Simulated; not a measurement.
# Relaxation of ZrRu2

Wanted: the geometry at rest of ZrRu2 (a database entry, slightly rescaled), relaxing cell and atoms, and its electronic structure there.

All numbers below are computed with an electronic-structure code (DFT, PBE, no spin polarisation, plane waves, PAW).

It takes space group P6_3/mmc (No. 194, hexagonal). The conventional cell has a = 5.214 Å, b = 5.214 Å, c = 8.630 Å, α = 90.00°, β = 90.00°, γ = 120.00°. Around Zr (site symmetry 3m) lie 12 Ru at 3.05 to 3.09 Å and 4 Zr at 3.17 to 3.31 Å. Ru (site symmetry mm2) has 6 Ru at 2.60 to 2.63 Å as nearest neighbours. Around Ru (site symmetry -3m) lie 6 Ru at 2.63 Å.

As a file:

```
Zr Ru
1.0
     5.21413    0.00000    0.00000
    -2.60706    4.51557    0.00000
     0.00000    0.00000    8.63003
Zr Ru
4 8
Direct
  0.33330 0.66670 0.05800
  0.66660 0.33330 0.55800
  0.33330 0.66670 0.44200
  0.66670 0.33340 0.94200
  0.83300 0.66600 0.25000
  0.16700 0.83300 0.75000
  0.33400 0.16700 0.25000
  0.16700 0.33400 0.75000
  0.83300 0.16700 0.25000
  0.66600 0.83300 0.75000
  0.00000 0.00000 0.00000
  0.00000 0.00000 0.50000
```

It starts from an earlier solution of the starting cell (checkpoint.read).

The structure above is the start of the run; the results belong to its end.

| quantity | value |
| --- | --- |
| moves | 4 |
| energy gained | 22.4 meV/atom |
| largest move | 0.08 Å (Zr) |
| space group (0.01 Å), before / after | P6_3/mmc / P6_3/mmc |
| cell | a = 5.179 Å, b = 5.179 Å, c = 8.573 Å, α = 90.00°, β = 90.00°, γ = 120.00° |
| volume | 16.59 Å³/atom (-2.0 %) |
| pressure at the end | -0.02 GPa |
| formation energy (elements from separate runs) | -0.37 eV/atom |
| character | metal |
| density of states, mean within 0.25 eV of the Fermi level | 14 per eV per cell |
| Bader charges | Zr +1.46, Ru -0.73 e |

What this shows: The volume shrank by 2.0 %, and the largest move of an atom is 0.08 Å apart from the change of the cell; the energy fell by 22.4 meV per atom. The run held to 24 symmetry operations, so a lower structure without them is not ruled out. It is a metal; within 0.25 eV of the Fermi level the density of states averages 14 per eV per cell, mostly Ru d (68 %) and Zr d (25 %). Against the elements' reference phases (Zr hcp, Ru hcp; separate runs with the same functional) the formation energy is -0.37 eV per atom, which says nothing yet of rival compounds. Zr loses most charge (+1.46 e on average) and Ru gains most (-0.73 e).

Which input would start the first run of this session?

A: The one that was run. It is one of several that fit.

input.yaml reads:

```yaml
crystal:
  lattice:
    - [5.214126, 0.0, 0.0]
    - [-2.607063, 4.515569, 0.0]
    - [0.0, 0.0, 8.630033]
  atoms:
    - { symbol: Zr, position: [0.3333, 0.6667, 0.058] }
    - { symbol: Zr, position: [0.6666, 0.3333, 0.558] }
    - { symbol: Zr, position: [0.3333, 0.6667, 0.442] }
    - { symbol: Zr, position: [0.6667, 0.3334, 0.942] }
    - { symbol: Ru, position: [0.833, 0.666, 0.25] }
    - { symbol: Ru, position: [0.167, 0.833, 0.75] }
    - { symbol: Ru, position: [0.334, 0.167, 0.25] }
    - { symbol: Ru, position: [0.167, 0.334, 0.75] }
    - { symbol: Ru, position: [0.833, 0.167, 0.25] }
    - { symbol: Ru, position: [0.666, 0.833, 0.75] }
    - { symbol: Ru, position: [0.0, 0.0, 0.0] }
    - { symbol: Ru, position: [0.0, 0.0, 0.5] }
  symmetry: { tolerance: 0.0003 }
kpoints:
  mp_grid: { grid: [8, 8, 4], shift: [0, 0, 0] }
magnetization:
  spin_polarized: false
scf:
  occupations: { method: fermi_dirac }
  lower_state_search: "off"
hamiltonian:
  pseudopotentials: { kind: paw }
  xc: pbe
basis:
  ecutwfc: 420
  fft_grid_basis: typed
relax:
  max_steps: 40
  cell: { p_target: 0.0 }
output:
  forces: true
  stress: true
  eigenvalues: true
  bader: true
  populations: true
  elf: true
  write_potential: true
  volumetric_format: npy
  dos:
    e_range: [-12, 8]
    de: 0.05
    projected: { site_lists: { Ru: [Ru], Zr: [Zr] } }
checkpoint:
  read: saved_state
```

Started as:

```sh
$ dft run input.yaml --threads 2 --pin off --max-ram 2560MiB --backend cpu --events-out ev --progress --plain --runs-dir out
```

Run time: the run behind this (12 atoms in its input) needed 3.8 min of wall time on 2 threads (processor not recorded). The program was a development build.
